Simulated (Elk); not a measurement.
# Turning relativity up and down in Zr$_{2}$Au

```
CELL_PARAMETERS angstrom
-1.63600 1.63600 5.75000
1.63600 -1.63600 5.75000
1.63600 1.63600 -5.75000
ATOMIC_POSITIONS crystal
Zr 0.34000 0.34000 0.00000
Zr 0.66000 0.66000 0.00000
Au 0.00000 0.00000 0.00000
```

The cell is entry 1510330 of the Crystallography Open Database, unrelaxed.

All numbers are PBEsol results (scalar-relativistic) from Elk 11.2.3 (with local patches), with a Γ-centred 13×13×13 k mesh, Fermi–Dirac smearing of 0.054 eV, R·Kmax = 7.5, lmax = 8, sphere radii Zr 2.55, Au 2.75 bohr, no spin polarisation. Methods: all-electron APW+lo with Dirac cores.

Spin–orbit coupling is left out of the bands (the Dirac cores keep it), which matters for the heavy atoms. Elk's basis wasn't converged run by run.

The speed of light is multiplied by the factor in the first column at a fixed cell: 100 is the non-relativistic limit, and factors under 1 make relativity stronger than in nature. Core levels are depths below the Fermi level (valence top where gapped); d and s states are counted within 12 eV under the Fermi level.

```json
{"c/c0": "1", "N(EF), interpolated DOS (states/eV/atom)": "0.59", "Au 5s (eV)": "106.4", "Au 4p splitting (eV)": "97.21", "centre of filled d (eV)": "-4.90", "filled s in the sphere (e)": "0.88", "sphere electrons − Z, Au": "-0.660"}
{"c/c0": "1.15", "N(EF), interpolated DOS (states/eV/atom)": "?", "Au 5s (eV)": "99.4", "Au 4p splitting (eV)": "68.51", "centre of filled d (eV)": "-5.15", "filled s in the sphere (e)": "0.81", "sphere electrons − Z, Au": "-0.688"}
{"c/c0": "1.3", "N(EF), interpolated DOS (states/eV/atom)": "?", "Au 5s (eV)": "?", "Au 4p splitting (eV)": "51.25", "centre of filled d (eV)": "-5.32", "filled s in the sphere (e)": "0.76", "sphere electrons − Z, Au": "-0.705"}
{"c/c0": "2", "N(EF), interpolated DOS (states/eV/atom)": "0.72", "Au 5s (eV)": "87.3", "Au 4p splitting (eV)": "19.83", "centre of filled d (eV)": "-5.66", "filled s in the sphere (e)": "0.68", "sphere electrons − Z, Au": "-0.734"}
{"c/c0": "100", "N(EF), interpolated DOS (states/eV/atom)": "0.76", "Au 5s (eV)": "82.3", "Au 4p splitting (eV)": "0.01", "centre of filled d (eV)": "-5.91", "filled s in the sphere (e)": "0.63", "sphere electrons − Z, Au": "-0.752"}
```

**Question.** Fill in "Au 5s (eV)" for the row "1.3".

**Answer.** 95.1.

**Question.** What belongs in the row "1.15", column "N(EF), interpolated DOS (states/eV/atom)"?

**Answer.** 0.64.

**Question.** What belongs in the row "1.3", column "N(EF), interpolated DOS (states/eV/atom)"?

**Answer.** 0.67.

**Question.** How does the Au 4p splitting scale with c?

**Answer.** From c/c0 = 1 to 2 it falls from 97.21 to 19.83 eV, a power of c^-2.29. First-order theory gives c^−2; the excess comes from higher orders in (Z/c)², which pull the p1/2 state in.

Timing: 5 timed runs behind this (inputs of 3 atoms) took 4.8 to 5 min of wall time each (median 4.8 min), on one thread of Arm Neoverse N1. Launch command: `OMP_NUM_THREADS=1 elk`. The hosts were shared with other jobs, which can slow a run.
